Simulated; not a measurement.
PdPt: strain energy, fitted

PdPt, R-3m, a = 2.748 Å, c = 13.529 Å. The structure is a Materials Project entry; whether it is the stable form wasn't checked. The program: PBEsol, PAW, 420 eV, Γ-centred 15×15×4 mesh on 6 atoms, Gaussian smearing 0.10 eV; no spin polarisation. Series: biaxial strain in the a-b plane, c and atoms relaxed; x is the strain in per cent. y is the free energy over the unstrained cell, V0 = 14.747 Å³/atom.

```
x (%) y (meV/atom)
 -6.0             ?
 -4.0         66.19
 -2.0         14.53
  0.0          0.00
  2.0         13.08
  4.0         47.89
  6.0         98.00
```

Question: Fit y = c2 x² + c3 x³ to the other rows, turn c2 into a modulus, and predict the missing energy.

Answer: Least squares on the rows shown. y = 3.5628 x² − 0.14041 x³. In eV per unit strain² c2 is 35.63; M is the biaxial modulus (E = M V0 ε²): 35.63 × 160.2 / (14.747) = 387 GPa. At x = -6.0 the fit asked for gives 158.59 meV/atom. The run gave 171.42 meV/atom, so the fit is 12.83 meV/atom too low, 7.5 % of the span of the series, against an rms of 0.39 meV/atom on the fitted rows. The row lies outside the fitted range. With a term in x⁴ added, a fit to the same known rows predicts 159.99 meV/atom, no real gain.

Spin–orbit coupling is left out, which can shift energies with elements as heavy as these.

Wall time of the runs with 6 atoms in the input, where recorded: PBEsol single point, 23 s; PBEsol cell relaxation (6 runs), 88 s to 1.7 min each. They ran on one thread (processor not recorded). Each time covers all that its run computed. The program was a development build.
